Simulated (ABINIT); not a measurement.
The system is In2Au.

```xyz
3
Lattice="0.0000 3.2510 3.2510 3.2510 0.0000 3.2510 3.2510 3.2510 0.0000" Properties=species:S:1:pos:R:3 pbc="T T T"
Au    0.0000    0.0000    0.0000
In    4.8765    4.8765    4.8765
In    1.6255    1.6255    1.6255
```

Base run:

```yaml
Program: ABINIT 10.8.3 (patched build)
Functional: PBEsol
Potentials_or_basis: PseudoDojo NC SR PBEsol v0.4.1 standard
Cutoff: 1034 eV
k_mesh: 7 × 7 × 7
Occupations: fermi-dirac, width 0.05 eV
Spin: no spin polarisation
```

Its results: band gap on the k mesh none (metal or under the smearing width); pressure 1.6 GPa.

Question: The run is repeated on the same cell with these changes: functional from PBEsol to LDA-PZ; potentials or basis from PseudoDojo NC SR PBEsol v0.4.1 standard to JTH PAW LDA v2.0; cutoff from 1034 eV to 680 eV; valence electrons from 45 to 37. What comes out?

Answer: Band gap on the k mesh none (metal or under the smearing width); pressure -1.1 GPa.

Not every run made on this cell is shown here.

Wall times with 3 atoms in the input: PBEsol single point, 2.5 min on one thread of Intel Xeon 6975P-C (Granite Rapids); LDA-PZ band structure, 6.8 min on one thread of Arm Neoverse V1. Each time covers all that its run computed. The hosts were shared with other jobs, which can slow a run.
